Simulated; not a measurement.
**Sr$_{2}$AlPd$_{2}$: reading a single point**

```
Sr Pd Al
1.0
    -5.25024    0.00000    3.04680
     5.25024    0.00000    3.04680
     0.00000    7.85552    3.04680
Sr Pd Al
4 4 2
Cartesian
  1.7600 0.7755 3.1891
  -1.7600 7.0800 6.2359
  0.8651 4.7033 4.7125
  4.3851 3.1523 4.7125
  -3.5566 1.9213 3.2296
  3.5566 5.9342 6.2764
  0.9315 5.8491 7.7998
  -0.9315 2.0065 4.7530
  0.0000 0.0000 0.0000
  -2.6251 3.9278 4.5702
```

Single point with LDA, no spin polarisation. Cutoff 420 eV, PAW datasets, 6×6×6 Γ-centred k mesh, fermi-dirac filling (width 0.1 eV).

Question: Metal or insulator?

Answer: It is a metal, with about 5.7 states/eV a cell as the mean within 0.25 eV of the Fermi level.

Question: How is the charge shared?

Answer: Bader charges in e: Sr +1.19, Al +0.72, Pd -1.55. In the mean Sr gives up most and Pd takes most.

Question: Which atom feels the largest force, and which way?

Answer: The largest is on Al9 (and as large on other atoms): 0.26 eV/Å, components (0.00, 0.00, -0.26). It makes 94° with the line to a nearest neighbour, Pd5 at 2.57 Å.

Question: Is it stable against the elements?

Answer: -0.65 eV an atom against the elements' usual phases (free molecules for gases, crystals otherwise, with no correction for O₂ or N₂), so it is bound against them; other compounds may still compete. Relaxing would lower it.

Origin: a database entry at a rescaled volume.

The run behind this (10 atoms in its input) took 2.3 min of wall time on one thread (processor not recorded). The program was a development build.
